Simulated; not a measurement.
The system is VRu.

```
Ru V
1.0
     2.99000    0.00000    0.00000
     0.00000    2.99000    0.00000
     0.00000    0.00000    2.99000
Ru V
1 1
Cartesian
  0.0000 0.0000 0.0000
  1.4950 1.4950 1.4950
```

Base run:

- Program: an electronic-structure code
- Functional: BLYP
- Potentials or basis: built-in PAW
- Cutoff: 420 eV (not typed: the program's choice for these potentials)
- k mesh: 7 × 7 × 7
- Occupations: fermi-dirac, width 0.05 eV
- Spin: collinear spin, ferromagnetic start
- Starting moments: [1.0, 2.0] μB

Its results: band gap on the k mesh none (metal or under the smearing width); pressure 13.4 GPa; net moment 0.00 μB per cell.

Q: After a change of settings the same cell gave: band gap on the k mesh none (metal or under the smearing width); pressure 8.2 GPa; net moment 0.00 μB per cell. Which change was it?
A. functional from BLYP to PBEsol
B. functional from BLYP to r2SCAN; cutoff from 420 eV (not typed: the program's choice for these potentials) to 500 eV (not typed: the program's choice for these potentials)
C. functional from BLYP to RPBE
D. functional from BLYP to revPBE

A: C.

Caveats: the PAW data sets come from PBE, with cores solved anew for the run's functional, which leaves a small shift of forces and pressure; the starting moments weren't kept.

Runs at the PBE level aren't shown here.

Timing: 7 timed runs behind this (inputs of 2 atoms) took 2.6 to 7.7 s of wall time each (median 3.6 s), on 2 threads of Arm Neoverse V2. Among them: PBEsol band structure, 3.5 s; BLYP band structure, 3.6 s; revPBE band structure, 4.3 s; RPBE band structure, 4.5 s; r2SCAN band structure, 7.7 s. This isn't a like-for-like benchmark. The hosts were shared, so the times are rough. The program was a development build.
